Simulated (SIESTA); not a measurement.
Al2O3: single point with PBE

Crystal: Al2O3.

```xyz
5
Lattice="3.0175 0.0000 0.0000 -1.5087 2.6132 0.0000 0.0000 0.0000 7.5746" Properties=species:S:1:pos:R:3 pbc="T T T"
Al    0.0032   -0.0005    5.4316
Al    0.0112    0.0254    2.1471
O     0.0096   -0.0160    3.7974
O     1.5753    0.8681    6.0711
O    -0.0134    1.7431    1.4867
```

The cell comes from a database or a generator and needn't be the stable form of this composition.

The cell isn't the ideal one: atoms moved at random, drawn with an rms of 0.05 Å.

```
Program             : SIESTA 5.4.2
Task                : single point
Functional          : PBE
Potentials or basis : PseudoDojo 0.4 standard (PBE files)
Basis               : DZP (energy shift 0.003 Ry)
Grid cutoff         : 800 Ry
Energy shift        : 0.003 Ry
k mesh              : 10 × 10 × 4
Occupations         : fermi-dirac, width 0.05 eV
Spin                : no spin polarisation
```

```yaml
Pressure: 2.7 GPa
Largest_force: 2.330 eV/Å
Band_gap_on_the_k_mesh: 2.87 eV, indirect (least direct gap 2.87 eV)
```

Forces on the atoms (eV/Å):
```
Al   0.756 -0.105  2.201
Al  -0.250 -0.228 -1.819
O    0.027 -0.058 -0.671
O   -0.805  0.123 -0.244
O    0.273  0.267  0.532
```

Stress tensor (GPa, compression positive):
```
-2.61 -1.75 -2.12
-1.75 -2.19 -0.32
-2.12 -0.32 13.00
```

Levels at points of the mesh, in eV from the valence-band top:
| k point | band 10 | band 11 | band 12 | band 13 | band 14 | band 15 |
| --- | --- | --- | --- | --- | --- | --- |
| (0.00, 0.00, 0.00) | -1.87 | -0.02 | -0.01 | 2.87 | 4.76 | 7.86 |
| (0.50, 0.00, 0.00) | -2.46 | -1.39 | -0.47 | 4.97 | 6.68 | 8.73 |
| (0.00, 0.50, 0.00) | -2.45 | -1.37 | -0.47 | 4.97 | 6.62 | 8.75 |
| (0.50, 0.50, 0.00) | -2.43 | -1.36 | -0.47 | 4.98 | 6.58 | 8.79 |
| (0.00, 0.00, 0.50) | -2.67 | -0.02 | 0.00 | 3.77 | 3.85 | 8.46 |
| (0.50, 0.00, 0.50) | -2.64 | -1.33 | -0.46 | 5.37 | 6.15 | 8.59 |
| (0.00, 0.50, 0.50) | -2.66 | -1.28 | -0.46 | 5.33 | 6.13 | 8.56 |
| (0.50, 0.50, 0.50) | -2.69 | -1.24 | -0.47 | 5.31 | 6.12 | 8.57 |

Run time: 2.8 min on 1 thread of Arm Neoverse V2, with other jobs on the host, peak memory 0.55 GiB.

Caveat: the basis of atomic orbitals isn't converged, which shifts pressures, moduli and gaps. A k mesh can miss the band edges.
